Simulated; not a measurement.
# LiBH₄ and a variant

Base: a COD entry, ions relaxed with PBE at fixed cell.

```
Li B H
1.0
     6.44940    0.00000    0.00000
     0.00000    2.65350    2.64595
     0.00000   -2.65350    2.64595
Li B H
2 2 8
Direct
  0.00000 0.99834 0.99834
  0.50000 0.99834 0.99834
  0.25000 0.48443 0.01743
  0.75000 0.01743 0.48443
  0.25000 0.75377 0.19559
  0.75000 0.19559 0.75377
  0.09661 0.47145 0.82556
  0.90339 0.82556 0.47145
  0.40339 0.47145 0.82556
  0.59661 0.82556 0.47145
  0.25000 0.25076 0.23973
  0.75000 0.23973 0.25076
```

Atoms are numbered from 1 in the order listed; like atoms form one site, named after its first atom.

Method: Kohn–Sham DFT, PBE, plane waves and PAW, scalar-relativistic, 420 eV cutoff, Γ-centred 5×7×7 k-points, Fermi–Dirac smearing 0.02 eV.

Question: Variant: xy engineering shear strain of +2 %, ions at fixed fractional positions. What happens to the gradients (10²¹ V/m²)?

Answer: 

```
site   atoms  V_zz base  η base  V_zz variant  η variant
 Li1       1     -0.035    0.16        -0.045       0.05
 Li2       2     -0.035    0.16        -0.024       0.50
   B    3, 4       0.25    0.71          0.26       0.72
  H5    5, 6       1.83    0.12          1.83       0.12
  H7    7, 8       1.70    0.14          1.77       0.13
  H9   9, 10       1.70    0.14          1.63       0.16
 H11  11, 12       1.82    0.07          1.82       0.07
```

The largest change of V_zz is on H7, from 1.70 to 1.77. In per cent, |V_zz| changes by -4 to +4 on H (all sites that start above 0.5). The number of symmetry-distinct sites goes from 5 to 7.

The lattice is static: at room temperature BH₄ may turn and average the couplings of its hydrogen.

Run times: of two timed runs behind this (inputs of 12 atoms), the shorter took 18 s of wall time and the longer 26 s, on one thread of Arm Neoverse V2. Launch command: `dft run input.yaml --threads 1 --pin off --max-ram 2560MiB --backend cpu --events-out ev --progress --plain --runs-dir out`. The hosts were shared, so the times are rough. The program was a development build.
